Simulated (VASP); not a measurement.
# Body-centred cubic elements: density of states at the Fermi level

PBE, density of states on a second, denser mesh, VASP 6.6.1. Cutoff, mesh and other numerical settings are chosen for each system.

| System | KSPACING_OPT | KPOINTS_OPT_MODE | States at the Fermi level (1/eV/atom) | Electronic specific heat, bare bands (mJ/mol-atom K²) |
|---|---|---|---|---|
| V | 0.065 | default | 1.903 | 4.49 |
| Fe | 0.06 | 1 | 1.119 | 2.64 |
| Rb | 0.06 | 1 | 0.903 | 2.13 |
| Mo | 0.06 | 1 | 0.599 | 1.41 |
| W | 0.06 | 1 | 0.422 | 1.00 |

## Input for Fe

INCAR:
```
PREC = Accurate ; ENCUT = 750
EDIFF = 1E-6 ; ISMEAR = -5
SIGMA = 0.05 ; LASPH = True
LREAL = False ; ALGO = Normal
NELM = 120 ; LWAVE = False
LCHARG = False ; NBANDS = 16
KPAR = 2 ; GGA = PE
ISPIN = 2 ; MAGMOM = 3
LMAXMIX = 4 ; NEDOS = 9001
KSPACING_OPT = 0.06 ; KPOINTS_OPT_MODE = 1
```

KPOINTS:
```
Automatic mesh
0
Gamma
  14 14 14
  0 0 0
```

POSCAR:
```
Fe
1.0
   -1.4430000000      1.4430000000      1.4430000000
    1.4430000000     -1.4430000000      1.4430000000
    1.4430000000      1.4430000000     -1.4430000000
Fe
1
Direct
    0.0000000000      0.0000000000      0.0000000000
```

Commands:
```
cat potpaw_PBE.64/Fe/POTCAR > POTCAR
mpirun -np 2 vasp_std > vasp.out
```

Timing: 5 timed runs behind this took 2 to 4.9 min of wall time each (median 4.5 min), on 2 MPI ranks of Intel Xeon 6975P-C (Granite Rapids) or Intel Xeon Platinum 8488C (Sapphire Rapids). The hosts were shared, so the times are rough.
